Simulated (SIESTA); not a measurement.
CdO2:

```
Cd O
1.0
     3.47623    0.00000    0.00000
    -1.73811    3.01050    0.00000
     0.00000    0.00000    4.14808
Cd O
1 2
Cartesian
  0.0000 0.0000 0.0000
  0.0000 2.0070 1.0130
  1.7381 1.0035 3.1350
```

The cell comes from a database or a generator and needn't be the stable form of this composition.

| Quantity | Value |
| --- | --- |
| Program | SIESTA 5.4.2 |
| Task | relaxation of cell and atoms |
| Functional | PBEsol |
| Potentials or basis | PseudoDojo 0.4 standard (PBEsol files) |
| Basis | DZP (energy shift 0.003 Ry; two zetas on semicore shells) |
| Grid cutoff | 800 Ry |
| Energy shift | 0.003 Ry |
| k mesh | 7 × 7 × 5 |
| Occupations | fermi-dirac, width 0.05 eV |
| Spin | no spin polarisation |

At the start: pressure -9.0 GPa; volume 14.47 Å³/atom.

Task: Where does the relaxation end?

Result: Over 23 steps the energy falls by 136.6 meV/atom and the volume is 11.61 Å³/atom (-19.8 %); space group P-3m1 (No. 164, to 0.05 Å).

Step by step:
```
step  energy change (eV)  largest force (eV/Å)  pressure (GPa)  volume (Å³)
   1              0.0000                0.0285           -9.02        43.41
   2             -0.0722                0.1996           -6.15        41.93
   3             -0.1212                0.6138           -0.41        39.62
   4             -0.1212                0.6135           -0.41        39.62
   5             -0.2281                0.5298            0.15        37.84
   6             -0.3033                0.3283            1.52        36.10
   7             -0.3176                0.0299            4.08        34.42
   8             -0.3215                0.1418            2.79        35.12
   9             -0.3461                0.3696           -3.80        36.16
  10             -0.3501                0.2473           -2.28        35.89
  11             -0.3812                0.0991           -2.40        35.94
  12             -0.3955                0.0435           -2.62        35.96
  13             -0.3903                0.1794           -2.73        35.96
  14             -0.3958                0.0591           -2.64        35.96
  15             -0.4086                0.0918            1.09        34.67
  16             -0.4086                0.0892            0.56        34.83
  17             -0.3933                0.3418           -0.94        34.64
  18             -0.4095                0.0184            0.15        34.78
  19             -0.4096                0.0402           -0.22        34.85
  20             -0.4096                0.0258           -0.10        34.83
  21             -0.4093                0.1093           -0.08        34.84
  22             -0.4097                0.0129           -0.10        34.83
  23             -0.4098                0.0054            0.01        34.82
```

Final structure:
```cif
data_structure
_symmetry_space_group_name_H-M 'P 1'
_symmetry_Int_Tables_number 1
_cell_length_a 3.3853
_cell_length_b 3.3853
_cell_length_c 3.5081
_cell_angle_alpha 89.998
_cell_angle_beta 90.002
_cell_angle_gamma 120.001
_cell_volume 34.82
loop_
_atom_site_label
_atom_site_type_symbol
_atom_site_fract_x
_atom_site_fract_y
_atom_site_fract_z
_atom_site_occupancy
Cd1 Cd 0.00004 0.99996 0.00001 1
O1 O 0.33333 0.66667 0.29264 1
O2 O 0.66665 0.33335 0.70736 1
```

Caveat: the volume moved by over 15 %; the basis of atomic orbitals isn't converged, which shifts pressures, moduli and gaps.

The PBEsol cell relaxation behind this (3 atoms in its input) took 7.7 min of wall time on one thread of Arm Neoverse V1. Command: `siesta < CdO2.fdf > CdO2.out 2>&1`. The host was shared with other jobs.
